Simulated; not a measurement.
Crystal: TiZn.

```
Zn Ti
1.0
     3.12375    0.00000    0.00000
     0.00000    3.12375    0.00000
     0.00000    0.00000    3.12375
Zn Ti
1 1
Cartesian
  0.0000 0.0000 0.0000
  1.5619 1.5619 1.5619
```

The cell comes from a database or a generator and needn't be the stable form of this composition.

Base run:

* Program: an electronic-structure code
* Functional: PBEsol
* Potentials or basis: built-in PAW
* Cutoff: 420 eV (not typed: the program's choice for these potentials)
* k mesh: 9 × 9 × 9
* Occupations: gaussian, width 0.05 eV
* Spin: no spin polarisation

Its results: band gap on the k mesh 0.20 eV, indirect (least direct gap 0.36 eV); pressure -2.9 GPa.

Q: The run is repeated on the same cell with these changes: functional from PBEsol to PBE. What comes out?

A: Band gap on the k mesh 0.20 eV, indirect (least direct gap 0.37 eV); pressure 2.4 GPa.

PBE binds less tightly than PBEsol, so the same cell stands under more pressure.

Caveats: odd divisions of the mesh miss points on the zone boundary, where band edges often lie, so the gap on the mesh can be too wide; the PAW data sets come from PBE, with cores solved anew for the run's functional, which leaves a small shift of forces and pressure (some runs).

A k mesh can miss the band edges.

Wall time of the runs with 2 atoms in the input: PBEsol single point, 1.4 s; PBE single point, 1.7 s. They ran on 2 threads of Arm Neoverse N1. Launch command: `dft run input.yaml --threads 2 --pin off --max-ram 5632MiB --backend cpu --events-out ev --progress --plain --runs-dir out`. Each time covers all that its run computed. The hosts were shared, and the program was a development build.
